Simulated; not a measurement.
ZnS (R3m) from a database structure: an output whose functional has been blanked. The geometry is the r2SCAN minimum.

```
CELL_PARAMETERS angstrom
1.90346 1.09897 9.35486
-1.90346 1.09897 9.35486
0.00000 -2.19793 9.35486
ATOMIC_POSITIONS crystal
Zn 0.99998 0.99998 0.99998
Zn 0.22227 0.22227 0.22227
Zn 0.44456 0.44456 0.44456
S 0.08327 0.08327 0.08327
S 0.52784 0.52784 0.52784
S 0.30541 0.30541 0.30541
```

```
scf.n_extra_bands = 5 over 27 filled bands (N_el = 54.0): the run solves 32 bands
Crystal: 6 atoms, lattice volume = 117.413 Å³
Basis set: ecut = 420 eV, 2317 PW (Γ), FFT grids on a1−a3, a2−a3, a3
Symmetry: 6 space group operations
Space group: R3m (ITA 160)
k-points: 13 of 64 (time reversal used)
[warm-up without exact exchange]
SCF 1 stopped early in 3 iterations: F = -12668.096131 eV  dr2 = 6.66e-5
[exact exchange on]
SCF 2 stopped early in 6 iterations: F = -12670.139614 eV  dr2 = 3.38e-6
hybrid outer 1: dexx = +3.396e-2 eV, tail = 1.15e-4 eV
SCF 3 converged in 6 iterations: F = -12670.137835 eV  dr2 = 1.57e-9
hybrid outer 2: dexx = +2.929e-6 eV, tail = 4.35e-8 eV, Δε = 3.97e-3 eV, ΔF = 7.80e-4 eV/Å
hybrid SCF converged: 2 outer / 12 inner (+3 warm-up)
Free energy (F): -12670.137835 eV
Fermi energy:    5.173341 eV
--- Forces (eV/Å), atoms counted from 1 ---
  atom   1  Zn      0.00000      0.00000      0.01411
  atom   2  Zn      0.00000      0.00000      0.00282
  atom   3  Zn      0.00000      0.00000      0.00813
  atom   4  S       0.00000      0.00000    -0.00754
  atom   5  S       0.00000      0.00000    -0.01220
  atom   6  S       0.00000      0.00000    -0.00531
--- Stress (GPa, compression-positive) ---
        1.902391       0.000000       0.000000
        0.000000       1.902391       0.000000
        0.000000       0.000000       1.451550
  P = ⅓ Tr σ = 1.7521 GPa (17.521 kbar)
--- Band table (eV; the first three rows and the last of 13) ---
  k-point 0: bands = […, 4.4405, 4.4499, 4.4499, 5.1267, 5.1733, 5.1733, 8.6052, 9.7649, 9.9259, 12.7838, …]
  k-point 1: bands = […, 2.7336, 2.9972, 3.6712, 3.7701, 4.5836, 4.6945, 10.1794, 10.7083, 10.9152, 11.9684, …]
  k-point 2: bands = […, 2.4366, 2.8934, 3.1121, 3.1237, 3.8062, 4.2378, 9.6157, 10.2466, 10.4317, 11.2789, …]
  k-point 12: bands = […, 4.2276, 4.2276, 4.9082, 4.9082, 4.9228, 4.9228, 9.6004, 9.7267, 9.8727, 12.7036, …]
```

The file bands.tsv (bands near the Fermi energy, numbered from 0, rounded):
```tsv
# k_distance	band_22	band_23	band_24	band_25	band_26	band_27	band_28	band_29	band_30
# fermi_ev = 5.173341
# [0, 0, 0] at k_distance = 0.000000
# [-0.5, -0.5, -0.5] at k_distance = 0.335825
# [-0.5, -0.1758669768, -0.8241330232] at k_distance = 1.405762
# [-0.1758669768, 0.1758669768, -0.5] at k_distance = 1.635742
# [0, 0, -0.5] at k_distance = 2.216265
# [0, 0.3379334884, -0.3379334884] at k_distance = 2.785285
# [-0.3379334884, 0, -0.6620665116] at k_distance = 3.010708
# [-0.5, 0, -0.5] at k_distance = 3.545677
# levels_relative_to = fermi_ev
0.000	-0.723	-0.723	-0.047	0.000	0.000	3.432	4.592	4.753	7.610
0.336	-0.946	-0.265	-0.265	-0.251	-0.251	4.427	4.553	4.699	7.530
1.406	-3.252	-2.640	-2.348	-1.786	-1.506	5.569	5.928	6.716	6.855
1.636	-3.252	-2.640	-2.348	-1.786	-1.506	5.569	5.928	6.716	6.855
2.216	-2.280	-2.061	-2.050	-1.367	-0.936	4.442	5.073	5.258	6.106
2.785	-3.251	-2.681	-2.247	-1.857	-1.509	5.527	6.159	6.266	7.269
3.011	-3.251	-2.681	-2.247	-1.857	-1.509	5.527	6.159	6.266	7.269
3.546	-2.376	-1.980	-1.347	-1.344	-1.342	4.484	4.761	5.474	6.172
```
In order the rows are Γ, T, H₂, H₀, L, S₀, S₂, F.

**Question.** Which functional gave these numbers?
A. HSE06
B. r2SCANh
C. r2SCAN0
D. PBE0

**Answer.** A. HSE06. The exchange loop shows exact exchange. HSE06 gives a direct gap of 3.43 eV at Γ. The stress of a hybrid is loosely converged here. Within one family of functionals the choice rests on the size of the gap and stress, not on a line of the log.

Command: `dft run input.yaml --threads 4 --pin off --max-ram 5529MiB --backend cpu --events-out ev --progress --plain --runs-dir out`. Wall time 110 s on 4 threads of Arm Neoverse V1 (shared host), load about 0.4 per core; peak host memory 1.9 GiB.

Spin-unpolarised throughout; all numbers are computed.
